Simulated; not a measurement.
Theory: DFT PBE, scalar-relativistic, plane waves, PAW. All cells share a 420 eV cutoff and Γ-centred k meshes spaced at most about 0.3 Å⁻¹ (2π included). No spin polarisation in the final relaxations.

Energies over the elements count from the elements' standard structures at the same level (O₂ as a molecule), with no fitted energy shifts.

A relaxed structure of CdSe2 has 25.54 Å³/atom, −0.342 eV/atom against the elements, a gap of 0.70 eV on its mesh:

```cif
data_structure
_symmetry_space_group_name_H-M 'Pa-3'
_symmetry_Int_Tables_number 205
_cell_length_a 6.7423
_cell_length_b 6.7423
_cell_length_c 6.7423
_cell_angle_alpha 90.000
_cell_angle_beta 90.000
_cell_angle_gamma 90.000
_cell_volume 306.49
loop_
_atom_site_label
_atom_site_type_symbol
_atom_site_symmetry_multiplicity
_atom_site_Wyckoff_symbol
_atom_site_fract_x
_atom_site_fract_y
_atom_site_fract_z
_atom_site_occupancy
Cd1 Cd 4 a 0.50000 0.50000 0.00000 1
Se1 Se 8 c 0.10260 0.89740 0.39740 1
```

Problem. Predict cell, energy and gap of CdO2 with the same space group and Wyckoff sites.

Solution. CdO2 has a = 5.389 Å: 13.04 Å³/atom, −0.519 eV/atom against the elements, a gap of 1.28 eV on its mesh. The volume per atom changes by -48.9 % and the formation energy by -0.178 eV/atom (from unrounded values). The gap widens by 0.58 eV. Covalent radii: Se 1.20 Å, O 0.66 Å; electronegativities 2.55 and 3.44. The cell follows the size of the atom. Cd has 6 O at 2.34 Å; O has 1 O at 1.50 Å and 3 Cd at 2.34 Å.

```
Cd O
1.0
     5.38930    0.00000    0.00000
     0.00000    5.38930    0.00000
     0.00000    0.00000    5.38930
Cd O
4 8
Direct
  0.50000 0.00000 0.00000
  0.00000 0.00000 0.50000
  0.00000 0.50000 0.00000
  0.50000 0.50000 0.50000
  0.08019 0.41981 0.58019
  0.41981 0.58019 0.08019
  0.58019 0.08019 0.41981
  0.91981 0.91981 0.91981
  0.08019 0.08019 0.08019
  0.41981 0.91981 0.58019
  0.58019 0.41981 0.91981
  0.91981 0.58019 0.41981
```

The two cells were relaxed from separate starts that ended on the same group and sites; both derive from database cells. Kohn–Sham gaps at this level usually fall short of measured ones. The reference form of Se is held partly by dispersion forces, which this level lacks.

Of two of the runs behind this (PBE cell relaxation; inputs of 12 atoms), the shorter took 3.4 min of wall time and the longer 4.2 min, on one thread of AMD EPYC (Zen 3) or Intel Xeon at 2.5 GHz (Skylake/Cascade Lake). Launch command: `dft run input.yaml --threads 1 --pin off --max-ram 2560MiB --backend cpu --events-out ev --progress --plain --runs-dir out`. The hosts were shared with other jobs. The program was a development build.
